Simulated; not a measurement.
The system is Mg3Fe.

```
Fe Mg
1.0
     2.93339    0.00000    0.00000
     0.00000    4.66957    0.00000
     0.00000    0.00000    5.14882
Fe Mg
1 3
Direct
  0.00000 0.00000 0.15881
  0.00000 0.50000 0.85784
  0.50000 0.50000 0.32017
  0.50000 0.00000 0.66317
```

The cell comes from a database or a generator and needn't be the stable form of this composition.

Base run:

```yaml
Program: an electronic-structure code
Functional: PBE
Potentials_or_basis: built-in PAW
Cutoff: "420 eV (not typed: the program's choice for these potentials)"
k_mesh: 8 × 5 × 5
Occupations: fermi-dirac, width 0.05 eV
Spin: collinear spin, ferromagnetic start
Starting_moments: "[4.5, 0.0, 0.0, 0.0] μB"
Fixed_moment: 4.5 μB
```

Its results: pressure 7.8 GPa; site moments Fe +3.31; Mg +0.17, +0.11, +0.14 μB; largest force 0.548 eV/Å.

Problem. After a change of settings the same cell gave: pressure 1.0 GPa; site moments Fe +1.52; Mg -0.08, -0.10, -0.11 μB; largest force 0.046 eV/Å. Which change was it?
A. fixed moment from 4.5 μB to 3.8 μB; moments at the start from [4.5, 0.0, 0.0, 0.0] to [3.8, 0.0, 0.0, 0.0]
B. fixed moment from 4.5 μB to 0.8 μB; moments at the start from [4.5, 0.0, 0.0, 0.0] to [0.8, 0.0, 0.0, 0.0]
C. fixed moment from 4.5 μB to 1.5 μB; moments at the start from [4.5, 0.0, 0.0, 0.0] to [1.5, 0.0, 0.0, 0.0]
D. fixed moment from 4.5 μB to 3 μB; moments at the start from [4.5, 0.0, 0.0, 0.0] to [3.0, 0.0, 0.0, 0.0]

Solution. B.

Caveats: the total moment is fixed, so each spin has its own Fermi level; the thresholds are loose for stress.

Time and hardware: 7 timed runs behind this (PBE single point; inputs of 4 atoms) took 12 to 23 s of wall time each (median 16 s), on 2 threads of Arm Neoverse V1. Launch command: `dft run input.yaml --threads 2 --pin off --max-ram 5632MiB --backend cpu --events-out ev --progress --plain --runs-dir out`. The hosts were shared, so the times are rough. The program was a development build.
